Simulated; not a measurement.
AlAs:

```
CELL_PARAMETERS angstrom
0.00000 2.64846 2.64846
2.64846 0.00000 2.64846
2.64846 2.64846 0.00000
ATOMIC_POSITIONS crystal
As 0.00000 0.00000 0.00000
Al 0.50000 0.50000 0.50000
```

Measurements of this composition are mostly on another form, of space group No. 216.

```yaml
Program: an electronic-structure code
Task: relaxation of cell and atoms
Functional: BLYP
Dispersion: D4
Potentials_or_basis: built-in PAW
Cutoff: "420 eV (not typed: the program's choice for these potentials)"
k_mesh: 9 × 9 × 9
Occupations: fermi-dirac, width 0.05 eV
Spin: no spin polarisation
```

At the start: volume 18.58 Å³/atom.

How do energy, volume and symmetry change on relaxing?

It ends after 4 steps and the volume is 18.08 Å³/atom (-2.7 %); space group Fm-3m (No. 225, to 0.05 Å).

The path:
```csv
step,energy change (eV),largest force (eV/Å),volume (Å³)
1,0.0000,0.0000,37.15
2,-0.0070,0.0000,36.09
3,-0.0070,0.0000,36.17
4,-0.0068,0.0000,36.17
```

Final structure:
```
As Al
1.0
     0.00000    2.62478    2.62478
     2.62478    0.00000    2.62478
     2.62478    2.62478    0.00000
As Al
1 1
Direct
  0.00000 0.00000 0.00000
  0.50000 0.50000 0.50000
```

Caveat: the plane-wave basis is chosen anew once the cell has moved, so the energies of steps on either side of that aren't comparable; pairwise dispersion overbinds metals, which lowers pressure and volume; the PAW data sets come from PBE, with cores solved anew for the run's functional, which leaves a small shift of forces and pressure.

The BLYP+D4 cell relaxation behind this (2 atoms in its input) took 4.2 s on 2 threads of Arm Neoverse V1, with a peak memory of 0.26 GiB. Command: `dft run input.yaml --threads 2 --pin off --max-ram 5632MiB --backend cpu --events-out ev --progress --plain --runs-dir out`. The host was shared, and the program was a development build.
